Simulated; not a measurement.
A relaxation computed with an electronic-structure code, from input to last step.

```yaml
crystal:
  lattice:
    - [4.5361267972, 0.0, 0.0]
    - [0.0, 4.5361267972, 0.0]
    - [0.1260864251, 0.0, 2.8019205579]
  atoms:
    - { symbol: V, position: [0.0, 0.0, 0.0], spin: -0.87 }
    - { symbol: V, position: [0.5, 0.5, 0.5], spin: -0.87 }
    - { symbol: O, position: [0.298644769, 0.2992434989, 0.0048116993] }
    - { symbol: O, position: [0.701355231, 0.7007565011, -0.0048116993] }
    - { symbol: O, position: [0.798644769, 0.2007565011, 0.5048116993] }
    - { symbol: O, position: [0.201355231, 0.7992434989, 0.4951883007] }
basis:
  ecutwfc: 420
kpoints:
  mp_grid: { grid: [8, 8, 12] }
hamiltonian:
  xc: pbesol
scf:
  occupations: { method: gaussian, width: 0.1 }
output:
  forces: true
  stress: true
  eigenvalues: true
  populations: true
  write_density: true
  write_potential: true
  elf: true
  volumetric_format: npy
magnetization:
  spin_polarized: true
relax:
  adjacent_minimum: "off"
  f_tol: 0.008
  max_steps: 40
```

```bash
dft run input.yaml --threads 1 --pin off --max-ram 2560MiB --backend cpu --events-out ev --progress --plain --runs-dir out
```

Level of theory: DFT PBEsol, scalar-relativistic, plane waves, PAW.

Of 4 frames 3 are shown, positions in Å and forces in eV/Å; the SCF threshold varies from step to step.

```xyz
6
Lattice="4.5361 0.0000 0.0000 0.0000 4.5361 0.0000 0.1261 0.0000 2.8019" Properties=species:S:1:pos:R:3:forces:R:3 pbc="T T T" step=1 free_energy_over_end_meV_per_atom=0.15
V     0.0000    0.0000    0.0000    0.0000    0.0000    0.0000
V     2.3311    2.2681    1.4010    0.0000    0.0000    0.0000
O     1.3553    1.3574    0.0135   -0.0006    0.0008    0.0686
O     3.1808    3.1787   -0.0135    0.0006   -0.0008   -0.0686
O     3.6864    0.9107    1.4144   -0.0006   -0.0008    0.0686
O     0.9758    3.6255    1.3875    0.0006    0.0008   -0.0686
6
Lattice="4.5361 0.0000 0.0000 0.0000 4.5361 0.0000 0.1261 0.0000 2.8019" Properties=species:S:1:pos:R:3:forces:R:3 pbc="T T T" step=2 free_energy_over_end_meV_per_atom=0.08
V     0.0000    0.0000    0.0000    0.0000    0.0000    0.0000
V     2.3311    2.2681    1.4010    0.0000    0.0000    0.0000
O     1.3549    1.3579    0.0153    0.0001    0.0009    0.0505
O     3.1812    3.1783   -0.0153   -0.0001   -0.0009   -0.0505
O     3.6860    0.9102    1.4162    0.0001   -0.0009    0.0505
O     0.9762    3.6259    1.3857   -0.0001    0.0009   -0.0505
6
Lattice="4.5361 0.0000 0.0000 0.0000 4.5361 0.0000 0.1261 0.0000 2.8019" Properties=species:S:1:pos:R:3:forces:R:3 pbc="T T T" step=4 free_energy_over_end_meV_per_atom=0.00
V     0.0000    0.0000    0.0000    0.0000    0.0000    0.0000
V     2.3311    2.2681    1.4010    0.0000    0.0000    0.0000
O     1.3541    1.3591    0.0202   -0.0004   -0.0010    0.0001
O     3.1820    3.1770   -0.0202    0.0004    0.0010   -0.0001
O     3.6852    0.9090    1.4212   -0.0004    0.0010    0.0001
O     0.9770    3.6272    1.3807    0.0004   -0.0010   -0.0001
```

It took 78 s on 1 thread of AMD EPYC 9R45 96-Core Processor (Zen 5), with other jobs on the host, peak memory 0.93 GiB.

Moments started parallel, and an antiferromagnetic order may lie lower.